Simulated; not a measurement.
# ZrSe₂: a ladder of calculations

Cell of run 1: a computed structure from the Materials Project (it need not be an observed phase), taken as it stands.

```
Zr Se
1.0
     3.81115    0.00000    0.00000
    -1.90558    3.30055    0.00000
     0.00000    0.00000    6.39991
Zr Se
1 2
Direct
  0.00000 0.00000 0.00000
  0.66667 0.33333 0.75588
  0.33333 0.66667 0.24412
```

Atom numbers follow the list; atoms alike are taken as one site, whose name carries the number of the first.

Relaxed positions (PBE, cell held):

```
CELL_PARAMETERS angstrom
3.81115 0.00000 0.00000
-1.90558 3.30055 0.00000
0.00000 0.00000 6.39991
ATOMIC_POSITIONS crystal
Zr 0.00000 0.00000 0.00000
Se 0.66667 0.33333 0.75396
Se 0.33333 0.66667 0.24604
```

All runs are DFT with the program (plane waves and PAW, scalar-relativistic unless spin–orbit coupling is named, Γ-centred meshes, Fermi–Dirac smearing where given) in this cell.

Run 1: PBE, atoms as given; 420 eV, 10×10×5 k-points, smearing 0.01 eV.
Run 2: r2SCAN, atoms as given; 500 eV, 10×10×5 k-points, smearing 0.01 eV.
Run 3: PBE, atoms relaxed; 420 eV, 10×10×5 k-points, smearing 0.01 eV.
Run 4: r2SCAN, at the relaxed atoms; 500 eV, 10×10×5 k-points, smearing 0.01 eV.

```
run   Zr V_zz (η)   Se V_zz (η)
  1  -2.30 (0.00)  -0.58 (0.00)
  2  -1.94 (0.00)  -0.36 (0.00)
  3             ?             ?
  4  -2.04 (0.00)  -0.16 (0.00)
```

V_zz in 10²¹ V/m².

Problem. Estimate the row of run 3.

Solution. Zr: -2.38 (0.00); Se: -0.40 (0.00). It lies nearest to run 1, from whose tensors on these sites it differs by 0.18 at most (largest principal value of the difference, on Se). Taken one at a time, the functional (r2SCAN with its higher cutoff) moves the tensors on these sites by up to 0.36 (largest principal value of the change, on Zr), the positions of the atoms (as given or relaxed) by 0.20 (Se).

Without spin–orbit coupling (the program notes it for Zr) the gradients can shift by some per cent, and by up to a factor of two, as the program warns. In runs 1, 2, 3, 4 the gap is small for the k-mesh or the smearing, and small gradients can still move by 0.1 × 10²¹ V/m² or more.

Timing: 4 timed runs behind this (inputs of 3 atoms) needed 9.7 to 24 s of wall time each, on one thread of Arm Neoverse V2. Launch command: `dft run input.yaml --threads 1 --pin off --max-ram 3072MiB --backend cpu --events-out ev --progress --plain --runs-dir out`. The hosts were shared, so the times are rough. The program was a development build.
